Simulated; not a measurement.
**Ti3Sn: the effect of functional**

The system is Ti3Sn.

```
Sn Ti
1.0
     0.00000    3.30520    3.30520
     3.30520    0.00000    3.30520
     3.30520    3.30520    0.00000
Sn Ti
1 3
Direct
  0.50000 0.50000 0.50000
  0.00000 0.00000 0.00000
  0.25000 0.25000 0.25000
  0.75000 0.75000 0.75000
```

Measurements of this composition are mostly on another form, of space group No. 194.

Alike in all runs:

```yaml
Program: an electronic-structure code
Task: band structure
Potentials_or_basis: all-electron LAPW, scalar-relativistic
Cutoff: 214 eV (chosen from the basis error)
Basis_error_allowed: 0.002 eV/atom
k_mesh: 7 × 7 × 7
Occupations: fermi-dirac, width 0.05 eV
Spin: no spin polarisation
```

```csv
functional,pressure (GPa)
PBEsol,?
LDA,-9.0
r2SCAN,-2.2
```

Task: What does the run with functional PBEsol give?

Result: Pressure -5.2 GPa.

Cost: 3 timed runs behind this (inputs of 4 atoms) needed 13 to 16 s of wall time each, on 2 threads of Arm Neoverse V2. The hosts were shared with other jobs. The program was a development build.
